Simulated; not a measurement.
Notes on Na$_{2}$Te

```xyz
3
Lattice="0.0000 3.7201 3.7201 3.7201 0.0000 3.7201 3.7201 3.7201 0.0000" Properties=species:S:1:pos:R:3 pbc="T T T"
Te    0.0000    0.0000    0.0000
Na    1.8600    1.8600    1.8600
Na    5.5801    5.5801    5.5801
```

Method: r2SCAN, no spin polarisation; PAW, plane waves to 500 eV, 6×6×6 Γ-centred mesh, cold occupations (width 0.1807 eV), atoms fixed.

Problem. Which element gives electrons and which takes them?

Solution. Bader charges in e: Na +0.83, Te -1.67. In the mean Na gives up most and Te takes most.

Problem. Is it stable against the elements?

Solution. -1.12 eV an atom against the elements' usual phases (free molecules for gases, crystals otherwise, with no correction for O₂ or N₂), so it is bound against them; other compounds may still compete. Relaxing would lower it.

Problem. Metal or insulator? Give the gap.

Solution. The gap is 2.48 eV, direct at the points sampled.

Problem. Which orbitals make up the band edges?

Solution. Within 0.7 eV of the edges, the states project mainly on Te p (96 %) below the gap and on Na s (58 %), Te s (17 %) and Te p (13 %) above it.

Origin: a database entry at a rescaled volume. Caveats: no spin-orbit coupling, which can shift this gap by tenths of an eV; wide smearing.

Time and hardware: the run behind this (3 atoms in its input) needed 37 s on one thread (processor not recorded). The program was a development build.
